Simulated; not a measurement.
Stationary points along a deformation path in CsI

Theory: DFT r2SCAN, scalar-relativistic, plane waves, PAW. The runs took a 500 eV cutoff, a Γ-centred 6×6×6 mesh and Gaussian smearing (0.05 eV). Spin–orbit coupling is left out, which matters for the heavy elements here. No spin polarisation. Energies are free energies at this smearing, counted from the undisturbed cell; pressure is positive in compression.

Reference structure (as given, not relaxed at this level; it stands at 0.4 GPa):

```yaml
crystal:
  lattice:
    - [4.56670, 0.00000, 0.00000]
    - [0.00000, 4.56670, 0.00000]
    - [0.00000, 0.00000, 4.56670]
  atoms:
    - { symbol: Cs, position: [0.00000, 0.00000, 0.00000] }
    - { symbol: I, position: [0.50000, 0.50000, 0.50000] }
```

At fixed volume and fractional coordinates, lengths along (0.577, 0.577, 0.577) are scaled against those across it; ρ is that ratio over its starting value. V = 47.619 Å³/atom. Δσ is the stress along the axis less the mean stress across it (compression positive).

```csv
ρ,ΔE (meV/atom),Δσ (GPa),space group
0.500,4309.0,89.41,R-3m
0.600,1673.8,54.30,R-3m
0.710,483.8,20.91,R-3m
0.850,65.8,5.04,R-3m
0.930,10.1,1.56,R-3m
1.000,0.0,0.00,Pm-3m
1.080,7.4,-0.86,R-3m
1.200,30.8,-1.27,R-3m
1.410,70.0,-1.08,R-3m
1.700,99.4,-0.48,R-3m
2.000,106.4,0.00,Fm-3m
```

Task: How does the stress give the slope of the energy, and where is the energy stationary?

Result: Along the path d ln(length) is 2/3 d ln ρ on the axis and −1/3 d ln ρ across it, so dE/d ln ρ = −(2/3) V Δσ: the energy falls with ρ where Δσ is positive. Δσ vanishes or changes sign at ρ = 1.000 (Pm-3m), a minimum at 0.0 meV/atom; at ρ = 2.000 (Fm-3m, an end of the scan), at 106.4 meV/atom. Pairs of stationary points between two samples would go unseen, and could change a minimum read from distant neighbours into a maximum. At ρ = 1.000, 2.000 the cell is cubic, where symmetry alone makes the stress isotropic and the slope zero.

Task: Which shear constant sets the curvature at ρ = 1?

Result: For a cubic crystal E/V = (2/3) C (ln ρ)² with C = C44, so Δσ = −2C ln ρ. The parabola of Δσ against ln ρ through ρ = 0.930, 1 and 1.080 gives C ≈ 8.2 GPa with the ions clamped, rough because the steps are large.

The gap closes along the scan, which can put kinks into the curve.

Cost: 11 runs of about 1.3 core-minutes in all, on Arm Neoverse V2 (shared hosts).